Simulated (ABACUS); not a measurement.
The system is Li4HN.

```xyz
12
Lattice="-2.4383 2.4383 4.9384 2.4383 -2.4383 4.9384 2.4383 2.4383 -4.9384" Properties=species:S:1:pos:R:3 pbc="T T T"
N     0.0000    0.0000    0.0000
N     0.0000    2.4383    2.4692
Li    1.0026    3.3843    0.9195
Li    0.9460    3.8739   -1.5497
Li    1.4356   -0.9460    5.8580
Li    1.4922   -1.4356    3.3888
Li    1.4356    1.4922    6.4881
Li    1.4922    1.0026   -0.9195
Li    1.0026    0.9460    1.5497
Li    0.9460    1.4356    4.0189
H     0.0000    0.0000    4.9384
H     2.4383    0.0000    2.4692
```

| Item | Value |
| --- | --- |
| Program | ABACUS 3.10.1 |
| Task | single point |
| Functional | PBE |
| Potentials or basis | PseudoDojo NC SR 0.4.1 PBE standard |
| Cutoff | 1143 eV |
| Density cutoff | 4572 eV |
| Basis | plane waves |
| k mesh | 8 × 8 × 8 |
| Occupations | fermi-dirac, width 0.05 eV |
| Spin | no spin polarisation |

On this cell: pressure -0.3 GPa; largest force 0.061 eV/Å; band gap on the k mesh 2.08 eV, indirect (least direct gap 2.44 eV).

The same run follows on a disturbed copy (atoms moved at random, drawn with an rms of 0.05 Å):

```xyz
12
Lattice="-2.4383 2.4383 4.9384 2.4383 -2.4383 4.9384 2.4383 2.4383 -4.9384" Properties=species:S:1:pos:R:3 pbc="T T T"
N    -0.0091    0.0180   -0.0462
N    -0.0155    2.4694    2.4521
Li    1.0338    3.4490    0.9131
Li    0.9231    3.8520   -1.5241
Li    1.4269   -0.9388    5.8141
Li    1.4909   -1.4700    3.3948
Li    1.4424    1.5004    6.4266
Li    1.4631    1.0264   -0.9436
Li    0.9738    0.9137    1.5131
Li    0.9399    1.4526    3.9697
H     0.0082   -0.0013    4.9572
H     2.4084    0.0014    2.5014
```

What changes?

The energy moves by +4.5 meV/atom; pressure -0.2 GPa; largest force 0.345 eV/Å; band gap on the k mesh 2.09 eV, indirect (least direct gap 2.45 eV).

Forces on the atoms (eV/Å):
```
N    0.001 -0.132  0.266
N    0.032 -0.206 -0.081
Li   0.018 -0.298  0.076
Li   0.104  0.090 -0.245
Li  -0.036  0.150  0.129
Li  -0.015  0.271 -0.212
Li  -0.153 -0.055  0.151
Li   0.103  0.048 -0.101
Li   0.083  0.292  0.150
Li  -0.085 -0.219  0.056
H   -0.055  0.095 -0.085
H    0.003 -0.035 -0.104
```

Stress tensor (GPa, compression positive):
```
-0.06  0.00  0.04
 0.00 -0.21 -0.15
 0.04 -0.15 -0.24
```

Caveats: there are fewer bands than atomic start orbitals, so a level may be missed at k points of high symmetry.

A k mesh can miss the band edges.

Cost: of two timed runs behind this (PBE single point; inputs of 12 atoms), the shorter took 1.7 min of wall time and the longer 6.7 min, on 4 MPI ranks of Intel Xeon 6975P-C (Granite Rapids). Launch command: `OMP_NUM_THREADS=1 mpirun -np 4 abacus > log`. The hosts were shared with other jobs, which can slow a run.
